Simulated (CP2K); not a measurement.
Runs of CP2K 2026.2 on SiO2. The structure is hexagonal, space group P6_422 (No. 181). The conventional cell has a = 5.061 Å, b = 5.061 Å, c = 5.541 Å, α = 90.00°, β = 90.00°, γ = 120.00°. Around Si (site symmetry 222) lie 4 O at 1.61 Å. O (site symmetry 2) is surrounded by 2 Si at 1.61 Å. The cell comes from a database or a generator and needn't be the stable form of this composition.

```tsv
potentials or basis	quickstep method	MIXING ALPHA	ADDED_MOS	CUTOFF of the grids	gap on the mesh (eV)	pressure (GPa)	largest force (eV/Å)
POTENTIAL_UZH Si GTH-PBE-q4, O GTH-PBE-q6; DZVP-MOLOPT-PBE-GTH basis	GPW	0.4	[24]	700 Ry	6.46	(b)	0.28
POTENTIAL_UZH Si GTH-PBE-q4, O GTH-PBE-q6; ccGRB-D basis	GPW	0.4	[24]	700 Ry	6.34	13.2	(c)
all electrons (GAPW); pob-TZVP-rev2 basis	GAPW	0.2	[24]	500 Ry	6.21	(a)	0.68
POTENTIAL_UZH Si GTH-PBE-q4, O GTH-PBE-q6; TZVP-MOLOPT-PBE-GTH basis	GPW	0.4	[24]	700 Ry	5.68	4.4	(d)
GTH_POTENTIALS Si GTH-PBE-q4, O GTH-PBE-q6; SZV-MOLOPT-SR-GTH basis	GPW	0.4	[12]	700 Ry	6.46	27.5	0.78
```

Alike in all rows: task band structure; level PBE; no spin polarisation; cell as given; k mesh 5 × 5 × 4; smearing fermi-dirac 0.05 eV.

Problem. Estimate the missing entries.

Solution. (a) 11.7; (b) 4.9; (c) 0.64; (d) 0.23.

Caveats: the basis of atomic orbitals isn't converged, which shifts pressures, moduli and gaps; a minimal basis gives rough bond lengths, pressures and levels (some runs).

A k mesh can miss the band edges.

The runs don't all hold the same shells in valence.

Timing: 5 timed runs behind this (PBE band structure; inputs of 9 atoms) took 11 to 68 s of wall time each (median 30 s), on 2 MPI ranks of Arm Neoverse V2. Launch command: `OMP_NUM_THREADS=1 mpirun -n 2 cp2k.psmp -i sio2_bands.inp -o sio2_bands.out`. The hosts were shared with other jobs, which can slow a run.
